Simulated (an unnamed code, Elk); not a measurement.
# TlCl: density and ELF between two neighbours

```
Tl Cl
1.0
     3.83400    0.00000    0.00000
     0.00000    3.83400    0.00000
     0.00000    0.00000    3.83400
Tl Cl
1 1
Direct
  0.00000 0.00000 0.00000
  0.50000 0.50000 0.50000
```

Atom numbers follow the list: Tl1, Cl2.

The cell is COD entry 9008794, as deposited and not checked against the literature; nothing was relaxed. It is an old determination, and later ones may differ.

Spin–orbit coupling is left out, though it moves levels of the heavy atoms by tenths of an eV or more.

The calculation used Elk 11.2.3 with local patches, DFT, PBE, all-electron APW+lo, Dirac cores, scalar-relativistic bands.

Numerical set-up: a Γ-centred 6×6×6 k mesh, Fermi–Dirac smearing of 0.0136 eV, R·Kmax = 8 on the mean sphere radius, lmax = 10, no spin polarisation; Elk's stock basis has no local orbital for empty d or f shells, so empty levels can lie too high; the unnamed code's LAPW agrees with Elk's plain run of this crystal within 0.15 eV in the gap (where the two part, Elk's levels and gaps are left out).

The line runs from the nucleus of Cl2 to its nearest neighbour, Tl1 or a periodic image of it, 3.320 Å away.

Sphere radii: Tl 2.80, Cl 2.20 bohr.

The ELF can kink where the line crosses a sphere's surface.

**Question.** Where is the density lowest on the line, and how low?

**Answer.** 0.098 e/Å³, about 1.63 Å from Cl2, where the ELF is 0.08.

The profile (rows next to the minimum left out):

| x (Å) | density (e/Å³) | ELF |
| --- | --- | --- |
| 0.113 | 188 | 0.47 |
| 0.281 | 20.1 | 0.72 |
| 0.450 | 2.76 | 0.10 |
| 0.619 | 1.75 | 0.66 |
| 0.788 | 1.13 | 0.86 |
| 0.957 | 0.642 | 0.85 |
| 1.126 | 0.349 | 0.77 |
| 2.139 | 0.33 | 0.32 |
| 2.307 | 0.702 | 0.37 |
| 2.476 | 1.69 | 0.46 |
| 2.645 | 4.64 | 0.61 |
| 2.814 | 13 | 0.62 |
| 2.983 | 46 | 0.33 |
| 3.152 | 478 | 0.57 |

Wall-clock times with 2 atoms in the input: unnamed code, 7.1 s, on one thread (processor not recorded). The unnamed code was a development build.
